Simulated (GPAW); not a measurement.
# MgSe (F-43m) in GPAW: a series of runs

Aim: see how the results for MgSe move with the level of theory and the settings. Levels: PBE, PBE+D3. Tasks: relaxation of cell and atoms.

Everything below comes from runs of GPAW 26.7.0. Logs are shortened: lines on timing, memory, paths and dates and some standing lists are left out, and cuts for length are marked. The log counts tension as positive stress, the text compression.

### 1 Starting point

The structure is cubic, space group F-43m (No. 216). The conventional cell has a = 5.938 Å, b = 5.938 Å, c = 5.938 Å, α = 90.00°, β = 90.00°, γ = 90.00°. Around Se (site symmetry -43m) lie 4 Mg at 2.57 Å. Mg (site symmetry -43m) has 4 Se at 2.57 Å as nearest neighbours.

The cell comes from a database or a generator and needn't be the stable form of this composition.

### 2 Relaxation of cell and atoms, PBE

The input, run.py:

```python
from ase.filters import FrechetCellFilter
from ase.io import read, write
from ase.optimize import BFGS
from gpaw import GPAW, PW

atoms = read('POSCAR')

calc = GPAW(mode=PW(800),
            xc='PBE',
            kpts={'size': (8, 8, 8), 'gamma': True},
            occupations={'name': 'fermi-dirac', 'width': 0.05},
            nbands=16,
            convergence={'density': 1e-05, 'forces': 0.0001},
            maxiter=150,
            txt='gpaw.txt')
atoms.calc = calc
opt = BFGS(FrechetCellFilter(atoms), trajectory='relax.traj', logfile='-')
done = opt.run(fmax=0.02, steps=60)
calc.write('gs.gpw')
write('result.traj', atoms)
print('Converged:', done)
print('Cell:', atoms.cell.cellpar().round(4))
print('Volume:', round(atoms.get_volume(), 4))
print(atoms.get_scaled_positions().round(5))
```

The input, POSCAR:

```
MgSe
1.0
    0.0000000000      2.9689276942      2.9689276942
    2.9689276942      0.0000000000      2.9689276942
    2.9689276942      2.9689276942      0.0000000000
Se Mg
1 1
Direct
    0.7500000000      0.7500000000      0.7500000000
    0.0000000000      0.0000000000      0.0000000000
```

Potentials or basis: GPAW PAW data sets (gpaw-data 1.2.1), pw.

Started as:

```
OMP_NUM_THREADS=1 python run.py
```

gpaw.txt:

```text
__  _  _
 | _ |_)|_||  |
 |__||  | ||/\| - 26.7.0

Input parameters:
  mode=PW(ecut=800.0),
  convergence={'density': 1e-05, 'forces': 0.0001},
  kpts=MonkhorstPack(size=(8, 8, 8), gamma=True),
  maxiter=150,
  nbands=16,
  occupations=Occupations(name='fermi-dirac', width=0.05),
  xc=XC(name='PBE')

Diagonalizing LCAO Hamiltonian
Converting LCAO to pw mode

                     Se

       Mg

Atoms  # Å, Bohr magnetons
|   | symbol |        x |        y |        z |    initial magnetic moments |
|---|--------|----------|----------|----------|-----------------------------|
| 0 |     Se | 4.453392 | 4.453392 | 4.453392 | ( 0.0000,  0.0000,  0.0000) |
| 1 |     Mg | 0.000000 | 0.000000 | 0.000000 | ( 0.0000,  0.0000,  0.0000) |

Unit cell  # Å
| periodic |        x |        y |        z |  lengths |    angles |
|----------|----------|----------|----------|----------|-----------|
|      yes | 0.000000 | 2.968928 | 2.968928 | 4.198698 | 60.000000 |
|      yes | 2.968928 | 0.000000 | 2.968928 | 4.198698 | 60.000000 |
|      yes | 2.968928 | 2.968928 | 0.000000 | 4.198698 | 60.000000 |

Number of symmetries: 24
Symmetry operations  # r_c * U_cc + t_c -> r_c
|    | kind |            matrix            |
|----|------|------------------------------|
|  0 |  E   |  1, 0, 0,  0, 1, 0,  0, 0, 1 |
|  1 |  σ   |  1, 0, 0,  0, 0, 1,  0, 1, 0 |
|  2 |  σ   |  1, 0,-1,  0, 1,-1,  0, 0,-1 |
|  3 |  C3  |  1, 0,-1,  0, 0,-1,  0, 1,-1 |
|  4 |  C3  |  1,-1, 0,  0,-1, 1,  0,-1, 0 |
|  5 |  σ   |  1,-1, 0,  0,-1, 0,  0,-1, 1 |
|  6 |  σ   |  0, 1, 0,  1, 0, 0,  0, 0, 1 |
|  7 |  C3  |  0, 1, 0,  0, 0, 1,  1, 0, 0 |
|  8 |  C2  |  0, 1,-1,  1, 0,-1,  0, 0,-1 |
|  9 |  S4  |  0, 1,-1,  0, 0,-1,  1, 0,-1 |
| 10 |  C3  |  0, 0, 1,  1, 0, 0,  0, 1, 0 |
| 11 |  σ   |  0, 0, 1,  0, 1, 0,  1, 0, 0 |
| 12 |  S4  |  0, 0,-1,  1, 0,-1,  0, 1,-1 |
| 13 |  C3  |  0, 0,-1,  0, 1,-1,  1, 0,-1 |
| 14 |  S4  |  0,-1, 1,  1,-1, 0,  0,-1, 0 |
| 15 |  C2  |  0,-1, 1,  0,-1, 0,  1,-1, 0 |
| 16 |  C3  |  0,-1, 0,  1,-1, 0,  0,-1, 1 |
| 17 |  S4  |  0,-1, 0,  0,-1, 1,  1,-1, 0 |
| 18 |  S4  | -1, 1, 0, -1, 0, 1, -1, 0, 0 |
| 19 |  C3  | -1, 1, 0, -1, 0, 0, -1, 0, 1 |
| 20 |  C3  | -1, 0, 1, -1, 1, 0, -1, 0, 0 |
| 21 |  S4  | -1, 0, 1, -1, 0, 0, -1, 1, 0 |
| 22 |  σ   | -1, 0, 0, -1, 1, 0, -1, 0, 1 |
| 23 |  C2  | -1, 0, 0, -1, 0, 1, -1, 1, 0 |
[... 167 lines left out ...]
|------------|---------------|-----------|
|          0 |       -72.442 |     2.000 |
|          1 |       -39.221 |     2.000 |
|          2 |       -39.221 |     2.000 |
|          3 |       -39.221 |     2.000 |
|          4 |        -9.569 |     2.000 |
|          5 |         2.036 |     2.000 |
[... 8 lines left out ...]
|         14 |        13.791 |     0.000 |
|         15 |        14.613 |     0.000 |

Gap: 2.677 eV
Transition (v -> c):
  (s=0, k=0, n=7, [0.00, 0.00, 0.00]) -> (s=0, k=0, n=8, [0.00, 0.00, 0.00])
No difference between direct/indirect transitions

Stress tensor  # eV/Ang^3
|         x |         y |         z |
|-----------|-----------|-----------|
| -0.008519 |  0.000000 | -0.000000 |
|  0.000000 | -0.008519 | -0.000000 |
| -0.000000 | -0.000000 | -0.008519 |

Forces  # eV/Ang
|        x |        y |        z |
|----------|----------|----------|
| -0.00000 | -0.00000 | -0.00000 |  # Se   0
| -0.00000 | -0.00000 | -0.00000 |  # Mg   1

Interpolating wave functions to new cell

                     Se

       Mg

Atoms  # Å, Bohr magnetons
|   | symbol |         x |         y |         z |    initial magnetic moments |
|---|--------|-----------|-----------|-----------|-----------------------------|
| 0 |     Se |  4.460489 |  4.460489 |  4.460489 | ( 0.0000,  0.0000,  0.0000) |
| 1 |     Mg | -0.000000 | -0.000000 | -0.000000 | ( 0.0000,  0.0000,  0.0000) |

Unit cell  # Å
| periodic |         x |        y |        z |  lengths |    angles |
|----------|-----------|----------|----------|----------|-----------|
|      yes | -0.000000 | 2.973659 | 2.973659 | 4.205389 | 60.000000 |
|      yes |  2.973659 | 0.000000 | 2.973659 | 4.205389 | 60.000000 |
|      yes |  2.973659 | 2.973659 | 0.000000 | 4.205389 | 60.000000 |

Number of symmetries: 24
Symmetry operations  # r_c * U_cc + t_c -> r_c
|    | kind |            matrix            |
|----|------|------------------------------|
|  0 |  E   |  1, 0, 0,  0, 1, 0,  0, 0, 1 |
|  1 |  σ   |  1, 0, 0,  0, 0, 1,  0, 1, 0 |
|  2 |  σ   |  1, 0,-1,  0, 1,-1,  0, 0,-1 |
|  3 |  C3  |  1, 0,-1,  0, 0,-1,  0, 1,-1 |
|  4 |  C3  |  1,-1, 0,  0,-1, 1,  0,-1, 0 |
|  5 |  σ   |  1,-1, 0,  0,-1, 0,  0,-1, 1 |
|  6 |  σ   |  0, 1, 0,  1, 0, 0,  0, 0, 1 |
|  7 |  C3  |  0, 1, 0,  0, 0, 1,  1, 0, 0 |
|  8 |  C2  |  0, 1,-1,  1, 0,-1,  0, 0,-1 |
|  9 |  S4  |  0, 1,-1,  0, 0,-1,  1, 0,-1 |
| 10 |  C3  |  0, 0, 1,  1, 0, 0,  0, 1, 0 |
| 11 |  σ   |  0, 0, 1,  0, 1, 0,  1, 0, 0 |
| 12 |  S4  |  0, 0,-1,  1, 0,-1,  0, 1,-1 |
| 13 |  C3  |  0, 0,-1,  0, 1,-1,  1, 0,-1 |
| 14 |  S4  |  0,-1, 1,  1,-1, 0,  0,-1, 0 |
| 15 |  C2  |  0,-1, 1,  0,-1, 0,  1,-1, 0 |
| 16 |  C3  |  0,-1, 0,  1,-1, 0,  0,-1, 1 |
| 17 |  S4  |  0,-1, 0,  0,-1, 1,  1,-1, 0 |
| 18 |  S4  | -1, 1, 0, -1, 0, 1, -1, 0, 0 |
| 19 |  C3  | -1, 1, 0, -1, 0, 0, -1, 0, 1 |
| 20 |  C3  | -1, 0, 1, -1, 1, 0, -1, 0, 0 |
| 21 |  S4  | -1, 0, 1, -1, 0, 0, -1, 1, 0 |
| 22 |  σ   | -1, 0, 0, -1, 1, 0, -1, 0, 1 |
| 23 |  C2  | -1, 0, 0, -1, 0, 1, -1, 1, 0 |
[... 165 lines left out ...]
|------------|---------------|-----------|
|          0 |       -72.489 |     2.000 |
|          1 |       -39.268 |     2.000 |
|          2 |       -39.268 |     2.000 |
|          3 |       -39.268 |     2.000 |
|          4 |        -9.588 |     2.000 |
|          5 |         2.002 |     2.000 |
[... 8 lines left out ...]
|         14 |        13.724 |     0.000 |
|         15 |        14.557 |     0.000 |

Gap: 2.656 eV
Transition (v -> c):
  (s=0, k=0, n=7, [0.00, 0.00, 0.00]) -> (s=0, k=0, n=8, [0.00, 0.00, 0.00])
No difference between direct/indirect transitions

Stress tensor  # eV/Ang^3
|         x |         y |         z |
|-----------|-----------|-----------|
| -0.007021 |  0.000000 |  0.000000 |
|  0.000000 | -0.007021 |  0.000000 |
|  0.000000 |  0.000000 | -0.007021 |

Forces  # eV/Ang
|        x |        y |        z |
|----------|----------|----------|
|  0.00000 | -0.00000 | -0.00000 |  # Se   0
| -0.00000 |  0.00000 |  0.00000 |  # Mg   1

Interpolating wave functions to new cell

                     Se

       Mg

Atoms  # Å, Bohr magnetons
|   | symbol |         x |        y |        z |    initial magnetic moments |
|---|--------|-----------|----------|----------|-----------------------------|
| 0 |     Se |  4.494833 | 4.494833 | 4.494833 | ( 0.0000,  0.0000,  0.0000) |
| 1 |     Mg | -0.000000 | 0.000000 | 0.000000 | ( 0.0000,  0.0000,  0.0000) |

Unit cell  # Å
| periodic |         x |         y |         z |  lengths |    angles |
|----------|-----------|-----------|-----------|----------|-----------|
|      yes | -0.000000 |  2.996555 |  2.996555 | 4.237769 | 60.000000 |
|      yes |  2.996555 | -0.000000 |  2.996555 | 4.237769 | 60.000000 |
|      yes |  2.996555 |  2.996555 | -0.000000 | 4.237769 | 60.000000 |

Number of symmetries: 24
Symmetry operations  # r_c * U_cc + t_c -> r_c
|    | kind |            matrix            |
|----|------|------------------------------|
|  0 |  E   |  1, 0, 0,  0, 1, 0,  0, 0, 1 |
|  1 |  σ   |  1, 0, 0,  0, 0, 1,  0, 1, 0 |
|  2 |  σ   |  1, 0,-1,  0, 1,-1,  0, 0,-1 |
|  3 |  C3  |  1, 0,-1,  0, 0,-1,  0, 1,-1 |
|  4 |  C3  |  1,-1, 0,  0,-1, 1,  0,-1, 0 |
|  5 |  σ   |  1,-1, 0,  0,-1, 0,  0,-1, 1 |
|  6 |  σ   |  0, 1, 0,  1, 0, 0,  0, 0, 1 |
|  7 |  C3  |  0, 1, 0,  0, 0, 1,  1, 0, 0 |
|  8 |  C2  |  0, 1,-1,  1, 0,-1,  0, 0,-1 |
|  9 |  S4  |  0, 1,-1,  0, 0,-1,  1, 0,-1 |
| 10 |  C3  |  0, 0, 1,  1, 0, 0,  0, 1, 0 |
| 11 |  σ   |  0, 0, 1,  0, 1, 0,  1, 0, 0 |
| 12 |  S4  |  0, 0,-1,  1, 0,-1,  0, 1,-1 |
| 13 |  C3  |  0, 0,-1,  0, 1,-1,  1, 0,-1 |
| 14 |  S4  |  0,-1, 1,  1,-1, 0,  0,-1, 0 |
| 15 |  C2  |  0,-1, 1,  0,-1, 0,  1,-1, 0 |
| 16 |  C3  |  0,-1, 0,  1,-1, 0,  0,-1, 1 |
| 17 |  S4  |  0,-1, 0,  0,-1, 1,  1,-1, 0 |
| 18 |  S4  | -1, 1, 0, -1, 0, 1, -1, 0, 0 |
| 19 |  C3  | -1, 1, 0, -1, 0, 0, -1, 0, 1 |
| 20 |  C3  | -1, 0, 1, -1, 1, 0, -1, 0, 0 |
| 21 |  S4  | -1, 0, 1, -1, 0, 0, -1, 1, 0 |
| 22 |  σ   | -1, 0, 0, -1, 1, 0, -1, 0, 1 |
| 23 |  C2  | -1, 0, 0, -1, 0, 1, -1, 1, 0 |
[... 166 lines left out ...]
|------------|---------------|-----------|
|          0 |       -72.713 |     2.000 |
|          1 |       -39.491 |     2.000 |
|          2 |       -39.491 |     2.000 |
|          3 |       -39.491 |     2.000 |
|          4 |        -9.680 |     2.000 |
|          5 |         1.839 |     2.000 |
[... 8 lines left out ...]
|         14 |        13.402 |     0.000 |
|         15 |        14.293 |     0.000 |

Gap: 2.557 eV
Transition (v -> c):
  (s=0, k=0, n=7, [0.00, 0.00, 0.00]) -> (s=0, k=0, n=8, [0.00, 0.00, 0.00])
No difference between direct/indirect transitions

Stress tensor  # eV/Ang^3
|         x |         y |         z |
|-----------|-----------|-----------|
| -0.000196 |  0.000000 |  0.000000 |
|  0.000000 | -0.000196 |  0.000000 |
|  0.000000 |  0.000000 | -0.000196 |

Forces  # eV/Ang
|       x |        y |        z |
|---------|----------|----------|
| 0.00000 |  0.00000 | -0.00000 |  # Se   0
| 0.00000 | -0.00000 | -0.00000 |  # Mg   1

# Writing to gs.gpw (mode='')
```

Wall time 50 s (1 thread of Arm Neoverse V2, shared host); peak memory 0.21 GiB.

Results:

```
Free energy                            : -7.6259 eV
Relaxed volume                         : 26.91 Å³/atom
Relaxed cell                           : a = 4.238 Å, b = 4.238 Å, c = 4.238 Å, α = 60.00°, β = 60.00°, γ = 60.00°
Space group after relaxing (to 0.05 Å) : F-43m (No. 216)
Energy gained by relaxing              : 3.2 meV/atom
Ionic steps                            : 3
Pressure after relaxing                : 0.0 GPa
Band gap on the k mesh                 : 2.56 eV, direct
```

The path:
```csv
step,energy change (eV),largest force (eV/Å),pressure (GPa),volume (Å³)
1,0.0000,0.0000,1.36,52.34
2,-0.0020,0.0000,1.12,52.59
3,-0.0063,0.0000,0.03,53.81
```

Final structure:
```
Se Mg
1.0
     0.00000    2.99656    2.99656
     2.99656    0.00000    2.99656
     2.99656    2.99656    0.00000
Se Mg
1 1
Direct
  0.75000 0.75000 0.75000
  0.00000 0.00000 0.00000
```

Caveat: the real-space grid changes only in steps as the cell moves.

### 3 Relaxation of cell and atoms, PBE+D3

Edit run.py of step 2 so:

```diff
@@ -1 +1,2 @@
+from ase.calculators.mixing import SumCalculator
 from ase.filters import FrechetCellFilter
@@ -3,2 +4,3 @@
 from ase.optimize import BFGS
+from dftd3.ase import DFTD3
 from gpaw import GPAW, PW
@@ -15,3 +17,3 @@
             txt='gpaw.txt')
-atoms.calc = calc
+atoms.calc = SumCalculator([calc, DFTD3(method='pbe', damping='d3zero')])
 opt = BFGS(FrechetCellFilter(atoms), trajectory='relax.traj', logfile='-')
```

POSCAR is that of step 2.

Potentials or basis: GPAW PAW data sets (gpaw-data 1.2.1), pw.

Started as:

```
OMP_NUM_THREADS=1 python run.py
```

gpaw.txt:

```text
__  _  _
 | _ |_)|_||  |
 |__||  | ||/\| - 26.7.0

Input parameters:
  mode=PW(ecut=800.0),
  convergence={'density': 1e-05, 'forces': 0.0001},
  kpts=MonkhorstPack(size=(8, 8, 8), gamma=True),
  maxiter=150,
  nbands=16,
  occupations=Occupations(name='fermi-dirac', width=0.05),
  xc=XC(name='PBE')

Diagonalizing LCAO Hamiltonian
Converting LCAO to pw mode

                     Se

       Mg

Atoms  # Å, Bohr magnetons
|   | symbol |        x |        y |        z |    initial magnetic moments |
|---|--------|----------|----------|----------|-----------------------------|
| 0 |     Se | 4.453392 | 4.453392 | 4.453392 | ( 0.0000,  0.0000,  0.0000) |
| 1 |     Mg | 0.000000 | 0.000000 | 0.000000 | ( 0.0000,  0.0000,  0.0000) |

Unit cell  # Å
| periodic |        x |        y |        z |  lengths |    angles |
|----------|----------|----------|----------|----------|-----------|
|      yes | 0.000000 | 2.968928 | 2.968928 | 4.198698 | 60.000000 |
|      yes | 2.968928 | 0.000000 | 2.968928 | 4.198698 | 60.000000 |
|      yes | 2.968928 | 2.968928 | 0.000000 | 4.198698 | 60.000000 |

Number of symmetries: 24
Symmetry operations  # r_c * U_cc + t_c -> r_c
|    | kind |            matrix            |
|----|------|------------------------------|
|  0 |  E   |  1, 0, 0,  0, 1, 0,  0, 0, 1 |
|  1 |  σ   |  1, 0, 0,  0, 0, 1,  0, 1, 0 |
|  2 |  σ   |  1, 0,-1,  0, 1,-1,  0, 0,-1 |
|  3 |  C3  |  1, 0,-1,  0, 0,-1,  0, 1,-1 |
|  4 |  C3  |  1,-1, 0,  0,-1, 1,  0,-1, 0 |
|  5 |  σ   |  1,-1, 0,  0,-1, 0,  0,-1, 1 |
|  6 |  σ   |  0, 1, 0,  1, 0, 0,  0, 0, 1 |
|  7 |  C3  |  0, 1, 0,  0, 0, 1,  1, 0, 0 |
|  8 |  C2  |  0, 1,-1,  1, 0,-1,  0, 0,-1 |
[... 205 lines left out ...]
Stress tensor  # eV/Ang^3
|         x |         y |         z |
|-----------|-----------|-----------|
| -0.008519 |  0.000000 | -0.000000 |
|  0.000000 | -0.008519 | -0.000000 |
| -0.000000 | -0.000000 | -0.008519 |

Forces  # eV/Ang
|        x |        y |        z |
|----------|----------|----------|
| -0.00000 | -0.00000 | -0.00000 |  # Se   0
| -0.00000 | -0.00000 | -0.00000 |  # Mg   1

Interpolating wave functions to new cell

                     Se

       Mg

Atoms  # Å, Bohr magnetons
|   | symbol |         x |         y |         z |    initial magnetic moments |
|---|--------|-----------|-----------|-----------|-----------------------------|
| 0 |     Se |  4.450889 |  4.450889 |  4.450889 | ( 0.0000,  0.0000,  0.0000) |
| 1 |     Mg | -0.000000 | -0.000000 | -0.000000 | ( 0.0000,  0.0000,  0.0000) |

Unit cell  # Å
| periodic |        x |        y |        z |  lengths |    angles |
|----------|----------|----------|----------|----------|-----------|
|      yes | 0.000000 | 2.967259 | 2.967259 | 4.196338 | 60.000000 |
|      yes | 2.967259 | 0.000000 | 2.967259 | 4.196338 | 60.000000 |
|      yes | 2.967259 | 2.967259 | 0.000000 | 4.196338 | 60.000000 |

Number of symmetries: 24
Symmetry operations  # r_c * U_cc + t_c -> r_c
|    | kind |            matrix            |
|----|------|------------------------------|
|  0 |  E   |  1, 0, 0,  0, 1, 0,  0, 0, 1 |
|  1 |  σ   |  1, 0, 0,  0, 0, 1,  0, 1, 0 |
|  2 |  σ   |  1, 0,-1,  0, 1,-1,  0, 0,-1 |
|  3 |  C3  |  1, 0,-1,  0, 0,-1,  0, 1,-1 |
|  4 |  C3  |  1,-1, 0,  0,-1, 1,  0,-1, 0 |
|  5 |  σ   |  1,-1, 0,  0,-1, 0,  0,-1, 1 |
|  6 |  σ   |  0, 1, 0,  1, 0, 0,  0, 0, 1 |
|  7 |  C3  |  0, 1, 0,  0, 0, 1,  1, 0, 0 |
|  8 |  C2  |  0, 1,-1,  1, 0,-1,  0, 0,-1 |
[... 202 lines left out ...]
Stress tensor  # eV/Ang^3
|         x |         y |         z |
|-----------|-----------|-----------|
| -0.009055 |  0.000000 |  0.000000 |
|  0.000000 | -0.009055 |  0.000000 |
|  0.000000 |  0.000000 | -0.009055 |

Forces  # eV/Ang
|        x |        y |        z |
|----------|----------|----------|
| -0.00000 | -0.00000 | -0.00000 |  # Se   0
|  0.00000 | -0.00000 |  0.00000 |  # Mg   1

Interpolating wave functions to new cell

                     Se

       Mg

Atoms  # Å, Bohr magnetons
|   | symbol |         x |        y |        z |    initial magnetic moments |
|---|--------|-----------|----------|----------|-----------------------------|
| 0 |     Se |  4.438779 | 4.438779 | 4.438779 | ( 0.0000,  0.0000,  0.0000) |
| 1 |     Mg | -0.000000 | 0.000000 | 0.000000 | ( 0.0000,  0.0000,  0.0000) |

Unit cell  # Å
| periodic |        x |        y |         z |  lengths |    angles |
|----------|----------|----------|-----------|----------|-----------|
|      yes | 0.000000 | 2.959186 |  2.959186 | 4.184921 | 60.000000 |
|      yes | 2.959186 | 0.000000 |  2.959186 | 4.184921 | 60.000000 |
|      yes | 2.959186 | 2.959186 | -0.000000 | 4.184921 | 60.000000 |

Number of symmetries: 24
Symmetry operations  # r_c * U_cc + t_c -> r_c
|    | kind |            matrix            |
|----|------|------------------------------|
|  0 |  E   |  1, 0, 0,  0, 1, 0,  0, 0, 1 |
|  1 |  σ   |  1, 0, 0,  0, 0, 1,  0, 1, 0 |
|  2 |  σ   |  1, 0,-1,  0, 1,-1,  0, 0,-1 |
|  3 |  C3  |  1, 0,-1,  0, 0,-1,  0, 1,-1 |
|  4 |  C3  |  1,-1, 0,  0,-1, 1,  0,-1, 0 |
|  5 |  σ   |  1,-1, 0,  0,-1, 0,  0,-1, 1 |
|  6 |  σ   |  0, 1, 0,  1, 0, 0,  0, 0, 1 |
|  7 |  C3  |  0, 1, 0,  0, 0, 1,  1, 0, 0 |
|  8 |  C2  |  0, 1,-1,  1, 0,-1,  0, 0,-1 |
[... 203 lines left out ...]
Stress tensor  # eV/Ang^3
|         x |         y |         z |
|-----------|-----------|-----------|
| -0.011703 | -0.000000 |  0.000000 |
| -0.000000 | -0.011703 | -0.000000 |
|  0.000000 | -0.000000 | -0.011703 |

Forces  # eV/Ang
|       x |        y |        z |
|---------|----------|----------|
| 0.00000 | -0.00000 |  0.00000 |  # Se   0
| 0.00000 | -0.00000 | -0.00000 |  # Mg   1

# Writing to gs.gpw (mode='')
```

stdout:

```text
Step          Energy          fmax
BFGS:    0       -8.083635        0.078706
BFGS:    1       -8.083877        0.065244
BFGS:    2       -8.084402        0.000733
Converged: True
Cell: [ 4.1849  4.1849  4.1849 60.     60.     60.    ]
Volume: 51.8259
[[0.75 0.75 0.75]
 [0.   0.   0.  ]]
```

Run time: 47 s. Hardware: 1 thread of Arm Neoverse V2, shared host; peak memory 0.23 GiB.

Results:

```yaml
Free_energy: -8.0844 eV
Relaxed_volume: 25.91 Å³/atom
Relaxed_cell: a = 4.185 Å, b = 4.185 Å, c = 4.185 Å, α = 60.00°, β = 60.00°, γ = 60.00°
Space_group_after_relaxing_to_0.05_Å: F-43m (No. 216)
Energy_gained_by_relaxing: 0.4 meV/atom
Ionic_steps: 3
Pressure_after_relaxing: 0.0 GPa
Band_gap_on_the_k_mesh: 2.72 eV, direct
Dispersion_energy_per_atom: -0.235 eV
```

Step by step:
```tsv
step	energy change (eV)	largest force (eV/Å)	pressure (GPa)	volume (Å³)
1	0.0000	0.0000	-0.48	52.34
2	-0.0002	0.0000	-0.40	52.25
3	-0.0008	0.0000	0.00	51.83
```

Final structure:
```
Se Mg
1.0
     0.00000    2.95919    2.95919
     2.95919    0.00000    2.95919
     2.95919    2.95919    0.00000
Se Mg
1 1
Cartesian
  4.4388 4.4388 4.4388
  0.0000 0.0000 0.0000
```

Caveat: the real-space grid changes only in steps as the cell moves.
